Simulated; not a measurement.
Runs of the program on InP. It takes space group P6_3mc (No. 186, hexagonal). The conventional cell has a = 4.168 Å, b = 4.168 Å, c = 6.840 Å, α = 90.00°, β = 90.00°, γ = 120.00°. Around In (site symmetry 3m) lie 4 P at 2.55 to 2.56 Å. Around P (site symmetry 3m) lie 4 In at 2.55 to 2.56 Å. Measurements of this composition are mostly on another form, of space group No. 216.

```csv
task,level,spin,cell,k mesh,cutoff (eV),points for each segment of the path,gap on the mesh (eV),pressure (GPa),relaxed volume (Å³/atom),largest force (eV/Å)
relaxation of cell and atoms,RPBE,off,relaxed,7 × 7 × 4,420,-,0.48,0.0,(c),-
single point,PBE,off,as given,5 × 5 × 3,420,-,0.65,1.8,-,0.01
single point,PBE,off,as given,7 × 7 × 4,300,-,0.67,1.8,-,-
relaxation of cell and atoms,PBE+D3(BJ),off,relaxed,7 × 7 × 4,420,-,(a),0.0,25.58,-
band structure,LDA,"SOC, no magnetisation",as given,7 × 7 × 4,420,14,(b),-2.7,-,0.01
relaxation of cell and atoms,r2SCAN,off,relaxed,7 × 7 × 4,500,-,1.10,0.0,25.77,-
```

Alike in all rows: potentials or basis built-in PAW; smearing fermi-dirac 0.05 eV.

Problem. Fill in the values left out.

Solution. (a) 0.68; (b) 0.39; (c) 27.23.

Caveats: odd divisions of the mesh miss points on the zone boundary, where band edges often lie, so the gap on the mesh can be too wide (some runs); spin-orbit coupling is left out, which moves the levels of the heavy elements (some runs); the plane-wave basis is chosen anew once the cell has moved, so the energies of steps on either side of that aren't comparable (some runs); the PAW data sets come from PBE, with cores solved anew for the run's functional, which leaves a small shift of forces and pressure (some runs); the pressure holds a Pulay correction of +3.4 GPa for the finite cutoff (some runs); the cutoff lies under the one recommended for these potentials (some runs).

A k mesh can miss the band edges, and rows without SOC leave out spin-orbit coupling on In.

Wall time of the runs with 4 atoms in the input: PBE single point (2 runs), 1.1 to 1.6 s each; PBE+D3(BJ) cell relaxation, 8.7 s; RPBE cell relaxation, 11 s; r2SCAN cell relaxation, 17 s; LDA band structure with spin-orbit coupling, 84 s. They ran on 2 threads of Arm Neoverse V2. Launch command: `dft run input.yaml --threads 2 --pin off --max-ram 5120MiB --backend cpu --events-out ev --progress --plain --runs-dir out`. This isn't a like-for-like benchmark. The hosts were shared with other jobs. The program was a development build.
